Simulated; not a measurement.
# BaCd (Pm-3m)

Level of theory: DFT PBE, scalar-relativistic, plane waves, PAW.

Settings: cutoff 420 eV, Γ-centred mesh 10×10×10 on the computed 2-atom cell, Gaussian smearing of 0.10 eV; no spin polarisation.

The structure is relaxed at this level of theory with its symmetry kept. Whether it is the stable form of this composition wasn't checked.

It takes space group Pm-3m (No. 221, cubic). The conventional cell has a = 4.264 Å, b = 4.264 Å, c = 4.264 Å, α = 90.00°, β = 90.00°, γ = 90.00°. Around Ba (site symmetry m-3m) lie 8 Cd at 3.69 Å. Cd (site symmetry m-3m) has 8 Ba at 3.69 Å as nearest neighbours.

| Property | Result |
| --- | --- |
| Volume per atom | 38.78 Å³ |
| Formation energy from the elements' standard states (uncorrected) | -0.337 eV/atom |
| Kohn–Sham band gap | none (metal) |
| Density of states at the Fermi level | 1.46 states/eV per cell |
| Bulk modulus | 19.6 GPa |
| Its pressure derivative | 4.0 |
| Bader charges (e) | Ba (1 in the cell) 0.98, Cd (1 in the cell) -0.98 |

Spin-orbit coupling is left out, which matters for the bands of heavy elements.

Cost: 11 of the runs behind this took 3.5 to 19 s of wall time each (median 4.7 s), on 1 to 2 threads of Arm Neoverse V1 (where recorded). Some hosts were shared with other jobs. The program was a development build.
